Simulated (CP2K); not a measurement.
# AlAs (F-43m) in CP2K: further runs, part 2 of 2

CP2K 2026.2. Earlier steps stand in the parts before.

## 3. Band structure, r2SCAN

alas_bands.inp

```
&GLOBAL
  PROJECT alas_bands
  RUN_TYPE ENERGY_FORCE
  PRINT_LEVEL LOW
&END GLOBAL
&FORCE_EVAL
  METHOD QS
  STRESS_TENSOR ANALYTICAL
  &DFT
    BASIS_SET_FILE_NAME BASIS_MOLOPT_UZH
    POTENTIAL_FILE_NAME POTENTIAL_UZH
    &MGRID
      CUTOFF 675
      REL_CUTOFF 60
      NGRIDS 4
    &END MGRID
    &QS
      METHOD GPW
      EPS_DEFAULT 1.0E-9
    &END QS
    &KPOINTS
      SCHEME MONKHORST-PACK 8 8 8
      GAMMA_CENTERED T
      SYMMETRY T
      SYMMETRY_BACKEND SPGLIB
    &END KPOINTS
    &SCF
      SCF_GUESS ATOMIC
      EPS_SCF 1.0E-6
      MAX_SCF 100
      ADDED_MOS 10
      CHOLESKY OFF
      EPS_EIGVAL 1.0E-7
      &DIAGONALIZATION ON
        ALGORITHM STANDARD
      &END DIAGONALIZATION
      &MIXING ON
        METHOD BROYDEN_MIXING
        ALPHA 0.4
        BETA 1.5
        NBUFFER 8
      &END MIXING
      &SMEAR ON
        METHOD FERMI_DIRAC
        ELECTRONIC_TEMPERATURE 580.23
      &END SMEAR
    &END SCF
    &XC
      &XC_FUNCTIONAL
        &MGGA_X_R2SCAN
        &END MGGA_X_R2SCAN
        &MGGA_C_R2SCAN
        &END MGGA_C_R2SCAN
      &END XC_FUNCTIONAL
    &END XC
    &PRINT
      &KPOINTS ON
      &END KPOINTS
      &MULLIKEN ON
      &END MULLIKEN
      &MO ON
        ENERGIES T
        OCCUPATION_NUMBERS T
        &EACH
          QS_SCF 0
        &END EACH
        ADD_LAST NUMERIC
      &END MO
      &BAND_STRUCTURE
        FILE_NAME bands.bs
        ADDED_MOS 4
        &KPOINT_SET
          UNITS B_VECTOR
          NPOINTS 10
          SPECIAL_POINT GAMMA 0.00000000 0.00000000 0.00000000
          SPECIAL_POINT X 0.50000000 0.00000000 0.50000000
          SPECIAL_POINT W 0.50000000 0.25000000 0.75000000
          SPECIAL_POINT K 0.37500000 0.37500000 0.75000000
          SPECIAL_POINT GAMMA 0.00000000 0.00000000 0.00000000
          SPECIAL_POINT L 0.50000000 0.50000000 0.50000000
          SPECIAL_POINT U 0.62500000 0.25000000 0.62500000
          SPECIAL_POINT W 0.50000000 0.25000000 0.75000000
          SPECIAL_POINT L 0.50000000 0.50000000 0.50000000
          SPECIAL_POINT K 0.37500000 0.37500000 0.75000000
        &END KPOINT_SET
        &KPOINT_SET
          UNITS B_VECTOR
          NPOINTS 10
          SPECIAL_POINT U 0.62500000 0.25000000 0.62500000
          SPECIAL_POINT X 0.50000000 0.00000000 0.50000000
        &END KPOINT_SET
      &END BAND_STRUCTURE
    &END PRINT
  &END DFT
  &SUBSYS
    &CELL
      ABC 4.0027900669 4.0027900670 4.0027900669
      ALPHA_BETA_GAMMA 59.9999999999 59.9999999994 59.9999999997
      PERIODIC XYZ
    &END CELL
    &COORD
      As  6.0041851004 3.4665178840 2.4511983028
      Al  0.0000000000 0.0000000000 0.0000000000
    &END COORD
    &KIND As
      BASIS_SET TZVP-MOLOPT-SCAN-GTH-q5
      POTENTIAL GTH-SCAN-q5
    &END KIND
    &KIND Al
      BASIS_SET TZVP-MOLOPT-SCAN-GTH-q3
      POTENTIAL GTH-SCAN-q3
    &END KIND
    &PRINT
      &ATOMIC_COORDINATES ON
      &END ATOMIC_COORDINATES
      &CELL ON
      &END CELL
      &SYMMETRY ON
      &END SYMMETRY
    &END PRINT
  &END SUBSYS
  &PRINT
    &FORCES ON
    &END FORCES
    &STRESS_TENSOR ON
    &END STRESS_TENSOR
  &END PRINT
&END FORCE_EVAL
```

Potentials or basis: POTENTIAL_UZH As GTH-SCAN-q5, Al GTH-SCAN-q3; TZVP-MOLOPT-SCAN-GTH basis.

Started as:

```
OMP_NUM_THREADS=2 cp2k.psmp -i alas_bands.inp -o alas_bands.out
```

alas_bands.out:

```text

 CP2K| version string:                                       CP2K version 2026.2
 CP2K| Input file name                                            alas_bands.inp

 GLOBAL| Force Environment number                                              1
 GLOBAL| Basis set file name                                    BASIS_MOLOPT_UZH
 GLOBAL| Potential file name                                       POTENTIAL_UZH
 GLOBAL| MM Potential file name                                     MM_POTENTIAL
 GLOBAL| Coordinate file name                                      __STD_INPUT__
 GLOBAL| Method name                                                        CP2K
 GLOBAL| Project name                                                 alas_bands
 GLOBAL| Run type                                                   ENERGY_FORCE
 GLOBAL| FFT library                                                       FFTW3
[... 6 lines left out ...]
 GLOBAL| Total number of message passing processes                             1
 GLOBAL| Number of threads for this process                                    2
 GLOBAL| CPU model name                          Intel(R) Xeon(R) Platinum 8488C

[... 487 lines left out ...]
 KPOINTS| Number of k-points in set    2                                      11
 KPOINTS| In units of b-vector [2pi/Bohr]
 KPOINTS| Special point     1           U     0.625000     0.250000     0.625000
 KPOINTS| Special point     2           X     0.500000     0.000000     0.500000

 ENERGY| Total FORCE_EVAL ( QS ) energy [hartree]             -8.476163930756234

 FORCES| Atomic forces [hartree/bohr]
 FORCES|   Atom     x               y               z               |f|
 FORCES|      1  1.42689888E-09 -7.35089320E-09  1.10525777E-08   1.33503237E-08
 FORCES|      2 -1.54377926E-09  7.38528937E-09 -1.11523361E-08   1.34647820E-08
 FORCES| Sum    -1.16880378E-10  3.43961701E-11 -9.97584919E-11
 FORCES| Total atomic force                                       1.57467063E-10

 STRESS| Analytical stress tensor [bar]
 STRESS|                        x                   y                   z
 STRESS|      x       -2.75376947619E+03  -1.03923340449E-02   2.16429482058E-03
 STRESS|      y       -1.03923340449E-02  -2.75364104388E+03  -3.09877278448E-04
 STRESS|      z        2.16429482058E-03  -3.09877278448E-04  -2.75350128411E+03
 STRESS| 1/3 Trace                                            -2.75363726806E+03
 STRESS| Determinant                                          -2.08795046625E+10

 STRESS| Eigenvectors and eigenvalues of the analytical stress tensor [bar]
 STRESS|                        1                   2                   3
 STRESS| Eigenvalues  -2.75377032857E+03  -2.75364021007E+03  -2.75350126554E+03
 STRESS|      x           0.996755039665     -0.080078101951      0.008178538406
 STRESS|      y           0.080103490811      0.996782549357     -0.002824899653
 STRESS|      z          -0.007926011760      0.003470862442      0.999962565025
```

Results:

```
Free energy             : -230.6482 eV
Pressure                : -0.3 GPa
Band gap on the k mesh  : 1.82 eV, indirect (least direct gap 2.54 eV)
Band gap along the path : 1.82 eV, indirect (least direct gap 2.54 eV)
Mulliken charges        : As -0.50; Al +0.50 e
```

Levels at the corners of the path, in eV from the valence-band top:
```tsv
point	band 1	band 2	band 3	band 4	band 5	band 6	band 7	band 8	band 9
Γ	-12.31	0.00	0.00	0.00	2.54	4.64	4.64	4.64	10.35
X	-10.26	-5.59	-2.26	-2.26	1.82	2.67	11.26	11.26	12.79
W	-10.22	-5.24	-3.26	-2.90	4.89	6.11	6.36	6.67	11.67
K	-10.29	-5.33	-3.50	-1.87	2.65	5.52	8.96	9.23	9.48
Γ	-12.31	0.00	0.00	0.00	2.54	4.64	4.64	4.64	10.35
L	-10.83	-5.73	-0.87	-0.87	2.54	5.19	5.19	10.01	13.32
U	-10.29	-5.33	-3.50	-1.87	2.65	5.52	8.96	9.23	9.48
W	-10.22	-5.24	-3.26	-2.90	4.89	6.11	6.36	6.67	11.67
L	-10.83	-5.73	-0.87	-0.87	2.54	5.19	5.19	10.01	13.32
K	-10.29	-5.33	-3.50	-1.87	2.65	5.52	8.96	9.23	9.48
U	-10.29	-5.33	-3.50	-1.87	2.65	5.52	8.96	9.23	9.48
X	-10.26	-5.59	-2.26	-2.26	1.82	2.67	11.26	11.26	12.79
```

Caveat: Mulliken charges move with the basis; the basis of atomic orbitals isn't converged, which shifts pressures, moduli and gaps. r2SCAN opens gaps a little over a GGA but as a rule still falls short of measured ones.

## 4. Band structure, TB-mBJ

alas_bands.inp, as its differences from that of step 3:

```diff
@@ -2,3 +2,3 @@
   PROJECT alas_bands
-  RUN_TYPE ENERGY_FORCE
+  RUN_TYPE ENERGY
   PRINT_LEVEL LOW
@@ -7,3 +7,2 @@
   METHOD QS
-  STRESS_TENSOR ANALYTICAL
   &DFT
@@ -14,3 +13,3 @@
       REL_CUTOFF 60
-      NGRIDS 4
+      NGRIDS 5
     &END MGRID
@@ -44,3 +43,3 @@
         METHOD FERMI_DIRAC
-        ELECTRONIC_TEMPERATURE 580.23
+        ELECTRONIC_TEMPERATURE [K] 1160.452
       &END SMEAR
@@ -49,6 +48,6 @@
       &XC_FUNCTIONAL
-        &MGGA_X_R2SCAN
-        &END MGGA_X_R2SCAN
-        &MGGA_C_R2SCAN
-        &END MGGA_C_R2SCAN
+        &MGGA_X_TB09
+        &END MGGA_X_TB09
+        &LDA_C_PW
+        &END LDA_C_PW
       &END XC_FUNCTIONAL
@@ -68,2 +67,7 @@
       &END MO
+      &LOWDIN ON
+      &END LOWDIN
+      &HIRSHFELD ON
+        SHAPE_FUNCTION DENSITY
+      &END HIRSHFELD
       &BAND_STRUCTURE
@@ -101,3 +105,4 @@
     &COORD
-      As  6.0041851004 3.4665178840 2.4511983028
+      SCALED
+      As  0.7500000000 0.7500000000 0.7500000000
       Al  0.0000000000 0.0000000000 0.0000000000
@@ -105,8 +110,8 @@
     &KIND As
-      BASIS_SET TZVP-MOLOPT-SCAN-GTH-q5
-      POTENTIAL GTH-SCAN-q5
+      BASIS_SET TZVP-MOLOPT-PBE-GTH-q5
+      POTENTIAL GTH-PBE-q5
     &END KIND
     &KIND Al
-      BASIS_SET TZVP-MOLOPT-SCAN-GTH-q3
-      POTENTIAL GTH-SCAN-q3
+      BASIS_SET TZVP-MOLOPT-PBE-GTH-q3
+      POTENTIAL GTH-PBE-q3
     &END KIND
@@ -117,4 +122,2 @@
       &END CELL
-      &SYMMETRY ON
-      &END SYMMETRY
     &END PRINT
@@ -124,4 +127,2 @@
     &END FORCES
-    &STRESS_TENSOR ON
-    &END STRESS_TENSOR
   &END PRINT
```

Potentials or basis: POTENTIAL_UZH As GTH-PBE-q5, Al GTH-PBE-q3; TZVP-MOLOPT-PBE-GTH basis.

Started as:

```
OMP_NUM_THREADS=2 cp2k.psmp -i alas_bands.inp -o alas_bands.out
```

The run converged. Its results:

```yaml
Band_gap_on_the_k_mesh: 1.87 eV, indirect (least direct gap 2.95 eV)
Band_gap_along_the_path: 1.87 eV, indirect (least direct gap 2.95 eV)
Mulliken_charges: As -0.78; Al +0.78 e
Hirshfeld_charges: As -0.22; Al +0.22 e
```

Levels at the corners of the path, in eV from the valence-band top:
```csv
point,band 1,band 2,band 3,band 4,band 5,band 6,band 7,band 8,band 9
Γ,-11.60,0.00,0.00,0.00,2.95,4.83,4.83,4.83,9.88
X,-9.66,-5.12,-2.06,-2.06,1.87,2.76,11.41,11.41,12.76
W,-9.63,-4.75,-3.05,-2.67,4.67,6.28,6.40,6.45,11.59
K,-9.69,-4.85,-3.26,-1.70,2.69,5.46,8.97,9.18,9.38
Γ,-11.60,0.00,0.00,0.00,2.95,4.83,4.83,4.83,9.88
L,-10.20,-5.31,-0.76,-0.76,2.82,5.20,5.20,10.11,12.78
U,-9.69,-4.85,-3.26,-1.70,2.69,5.46,8.97,9.18,9.38
W,-9.63,-4.75,-3.05,-2.67,4.67,6.28,6.40,6.45,11.59
L,-10.20,-5.31,-0.76,-0.76,2.82,5.20,5.20,10.11,12.78
K,-9.69,-4.85,-3.26,-1.70,2.69,5.46,8.97,9.18,9.38
U,-9.69,-4.85,-3.26,-1.70,2.69,5.46,8.97,9.18,9.38
X,-9.66,-5.12,-2.06,-2.06,1.87,2.76,11.41,11.41,12.76
```

Caveat: Mulliken charges move with the basis; this is a model potential without an energy functional, so only levels have meaning; the potentials were made for another functional, which shifts forces and pressure; the basis of atomic orbitals isn't converged, which shifts pressures, moduli and gaps.

## 5. Overview

```tsv
level	potentials or basis	smearing	NGRIDS	points a segment of the path (NPOINTS)	CUTOFF of the grids	gap on the mesh (eV)	pressure (GPa)
PBEsol	POTENTIAL_UZH As GTH-PBE-q5, Al GTH-PBE-q3; TZVP-MOLOPT-PBE-GTH basis	fermi-dirac 0.05 eV	4	6	450 Ry	1.29	2.4
r2SCAN	POTENTIAL_UZH As GTH-SCAN-q5, Al GTH-SCAN-q3; TZVP-MOLOPT-SCAN-GTH basis	fermi-dirac 0.05 eV	4	10	675 Ry	1.82	-0.3
TB-mBJ	POTENTIAL_UZH As GTH-PBE-q5, Al GTH-PBE-q3; TZVP-MOLOPT-PBE-GTH basis	fermi-dirac 0.1 eV	5	10	675 Ry	1.87	-
```

Alike in all rows: task band structure; no spin polarisation; cell as given; k mesh 8 × 8 × 8.

Caveats: the basis of atomic orbitals isn't converged, which shifts pressures, moduli and gaps; the potentials were made for another functional, which shifts forces and pressure (some runs); this is a model potential without an energy functional, so only levels have meaning (some runs).

Absolute energies hang on the potentials; compare differences alone.
